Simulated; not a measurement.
Runs of the program on CdO (Monteponite). It takes space group Fm-3m (No. 225, cubic). Conventional cell: a = 4.699 Å, b = 4.699 Å, c = 4.699 Å, α = 90.00°, β = 90.00°, γ = 90.00°. Cd (site symmetry m-3m) has 6 O at 2.35 Å as nearest neighbours. Around O (site symmetry m-3m) lie 6 Cd at 2.35 Å.

```csv
task,level,potentials or basis,spin,cell,k mesh,cutoff (eV),smearing,points for each segment of the path,driver,mesh quality,gap on the mesh (eV),pressure (GPa)
band structure,BLYP+D4,SSSP precision PAW,off,cell strained at random at fixed volume,8 × 8 × 7,1361,methfessel-paxton 0.1 eV,14,-,not flagged,none,5.1
electrostatic potential,r2SCAN,NC,"SOC, no magnetisation",as given,10 × 10 × 10,1250,methfessel-paxton 0.1 eV,-,chain,not flagged,0.10,0.4
band structure,wPBEh,built-in PAW,off,as given,6 × 6 × 6,420,fermi-dirac 0.05 eV,4,-,not flagged,(a),1.2
band structure,BLYP+D4,SSSP precision PAW,off,cell strained at random at fixed volume,8 × 8 × 7,1361,methfessel-paxton 0.1 eV,14,chain,not flagged,none,5.1
```

Problem. Estimate the missing entries.

Solution. (a) 0.88.

Caveats: pairwise dispersion overbinds metals, which lowers pressure and volume (some runs); the potentials were made for another functional, which shifts forces and pressure (some runs); the PAW data sets come from PBE, with cores solved anew for the run's functional, which leaves a small shift of forces and pressure (some runs); the thresholds are loose for stress (some runs).

A k mesh can miss the band edges, and rows without SOC leave out spin-orbit coupling on Cd.

A gap of «none» marks a metal or a gap under the smearing width.

Runs at the PBE level aren't shown here.

Time and hardware: 4 timed runs behind this (inputs of 2 atoms) took 22 to 89 s of wall time each, on 2 threads of Arm Neoverse V1 or Arm Neoverse V2. For example: BLYP+D4 band structure (2 runs), 22 to 23 s each; wPBEh band structure, 89 s. Launch command of the longest: `dft run input.yaml --threads 2 --pin off --max-ram 5632MiB --backend cpu --events-out ev --progress --plain --runs-dir out`. Each time covers all that its run computed. The hosts were shared, and the program was a development build.
